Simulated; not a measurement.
NiTe$_{2}$: a prediction, then the measurements

The calculation used DFT PBEsol, scalar-relativistic, plane waves, PAW.

Settings: cutoff 420 eV, Γ-centred mesh 12×12×8 on the computed 3-atom cell, Gaussian smearing of 0.10 eV; no spin polarisation.

Relaxed structure, symmetry kept:

```
Ni Te
1.0
     3.82765    0.00000    0.00000
    -1.91382    3.31484    0.00000
     0.00000    0.00000    5.15857
Ni Te
1 2
Direct
  0.00000 0.00000 0.00000
  0.33333 0.66667 0.25138
  0.66667 0.33333 0.74862
```

| Item | Value |
| --- | --- |
| Space group | P-3m1 (No. 164) |
| Volume per atom | 21.82 Å³ |
| Formation energy from the elements' standard states (uncorrected) | -0.261 eV/atom |
| Kohn–Sham band gap | none (metal) |
| Density of states at the Fermi level | 1.53 states/eV per cell |
| Löwdin character within 0.5 eV of the Fermi level | Te 5p 61 %, Ni 3d 30 % |
| Bader charges (e) | Ni (1 in the cell) -0.06, Te (2 in the cell) 0.03 |

Spin-orbit coupling is left out, which matters for the bands of heavy elements. Spin polarisation was left out, and a magnetic state may lie lower.

A ferromagnetic start lost its moments in a first run, so spin was left out; other magnetic orders weren't tried.

**Experimental background.**

“Topological Type-II Dirac Fermions Approaching the Fermi Level in a Transition Metal Dichalcogenide NiTe2”, 2018, arxiv:1808.07610 reports, for a powder of NiTe2 at 300 K: lattice constant a 3.855 ± 0.0009 Å.

Against the measured lattice constant a of NiTe2, 3.855 Å (300 K; powder; the paper above), the calculated 3.828 Å is off by -0.7 %. The calculation is for 0 K without zero-point motion. The calculated magnetic order may not be the real one, and cell, gap and energy hang on it, so these differences aren't the functional's alone.

Time and hardware: 8 of the runs behind this took 3.1 s to 3.6 min of wall time each (median 2.3 min), on 1 to 4 threads of Intel Xeon at 2.5 GHz (Skylake/Cascade Lake), where recorded. Among them: PBEsol fixed-volume relaxation (4 runs), 2.1 to 2.5 min each on one thread; PBEsol single point, 2.4 min on one thread; PBEsol cell relaxation, 3.6 min on one thread. This isn't a like-for-like benchmark. Some hosts were shared, so the times are rough. The program was a development build.
